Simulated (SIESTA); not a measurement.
TaW in SIESTA: the effect of basis

The system is TaW, a slab with vacuum.

```
CELL_PARAMETERS angstrom
2.81563 0.00000 0.00000
-0.96495 2.64512 0.00000
0.00000 0.00000 26.30350
ATOMIC_POSITIONS crystal
W 0.50000 0.50000 0.28513
Ta 0.00000 0.00000 0.37108
W 0.50000 0.50000 0.45703
Ta 0.00000 0.00000 0.54297
W 0.50000 0.50000 0.62892
Ta 0.00000 0.00000 0.71487
```

Alike in all runs:

```yaml
Program: SIESTA 5.4.2
Task: band structure
Functional: PBE
Potentials_or_basis: PseudoDojo 0.4 standard (PBE files)
Grid_cutoff: 800 Ry
Energy_shift: 0.003 Ry
k_mesh: 7 × 7 × 1
Occupations: fermi-dirac, width 0.05 eV
Spin: no spin polarisation
```

```tsv
basis	largest force (eV/Å)
SZ	1.02
SZP	0.46
DZ	0.39
DZP	?
DZDP	0.47
TZP	0.48
TZDP	0.48
```

Task: What does the run with basis DZP give?

Result: Largest force 0.44 eV/Å.

Caveats: the basis has no polarisation orbitals (some runs).

Timing: 7 timed runs behind this (PBE band structure; inputs of 6 atoms) took 65 s to 6.1 min of wall time each (median 3.1 min), on one thread of Arm Neoverse V2. Launch command of the longest: `siesta TaW.fdf > TaW.out 2>&1`. The hosts were shared with other jobs, which can slow a run.
